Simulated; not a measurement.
The system is Br.

```xyz
4
Lattice="3.3632 -2.3226 0.0000 3.3632 2.3226 0.0000 0.0000 0.0000 8.7023" Properties=species:S:1:pos:R:3 pbc="T T T"
Br    3.3632    0.6266    3.3948
Br    3.3632    1.6959    7.7459
Br    3.3632   -0.6266    5.3075
Br    3.3632   -1.6959    0.9564
```

* Program: an electronic-structure code
* Task: relaxation of cell and atoms
* Functional: PBEsol
* Dispersion: D3(BJ)
* Potentials or basis: built-in PAW
* Cutoff: 420 eV (not typed: the program's choice for these potentials)
* k mesh: 7 × 7 × 3
* Occupations: fermi-dirac, width 0.05 eV
* Spin: no spin polarisation

At the start: volume 33.99 Å³/atom.

**Question.** How do energy, volume and symmetry change on relaxing?

**Answer.** It ends after 9 steps and the volume is 27.75 Å³/atom (-18.4 %); space group Cmce (No. 64, to 0.05 Å).

Step by step:
| step | energy change (eV) | largest force (eV/Å) | volume (Å³) |
| --- | --- | --- | --- |
| 1 | 0.0000 | 0.7183 | 135.95 |
| 2 | -0.2275 | 0.4234 | 122.31 |
| 3 | -0.3242 | 0.1703 | 113.39 |
| 4 | -0.3534 | 0.0309 | 111.67 |
| 5 | -0.3627 | 0.0132 | 110.67 |
| 6 | -0.3638 | 0.0099 | 110.97 |
| 7 | -0.3615 | 0.0095 | 110.97 |
| 8 | -0.3615 | 0.0039 | 110.99 |
| 9 | -0.3615 | 0.0039 | 110.99 |

Final structure:
```cif
data_structure
_symmetry_space_group_name_H-M 'P 1'
_symmetry_Int_Tables_number 1
_cell_length_a 3.8681
_cell_length_b 3.8681
_cell_length_c 8.4385
_cell_angle_alpha 90.000
_cell_angle_beta 90.000
_cell_angle_gamma 61.528
_cell_volume 110.99
loop_
_atom_site_label
_atom_site_type_symbol
_atom_site_fract_x
_atom_site_fract_y
_atom_site_fract_z
_atom_site_occupancy
Br1 Br 0.33993 0.66007 0.37949 1
Br2 Br 0.16007 0.83993 0.87949 1
Br3 Br 0.66007 0.33993 0.62051 1
Br4 Br 0.83993 0.16007 0.12051 1
```

Caveat: the volume moved by over 15 %; the plane-wave basis is chosen anew once the cell has moved, so the energies of steps on either side of that aren't comparable; the volume moved by -18 % from the deposited cell, more than functionals usually miss; the PAW data sets come from PBE, with cores solved anew for the run's functional, which leaves a small shift of forces and pressure.

The PBEsol+D3(BJ) cell relaxation behind this (4 atoms in its input) needed 28 s (wall time) on 2 threads of Intel Xeon Platinum 8259CL (Skylake/Cascade Lake), with a peak memory of 0.46 GiB. Launch command: `dft run input.yaml --threads 2 --pin off --max-ram 5632MiB --backend cpu --events-out ev --progress --plain --runs-dir out`. The host was shared, and the program was a development build.
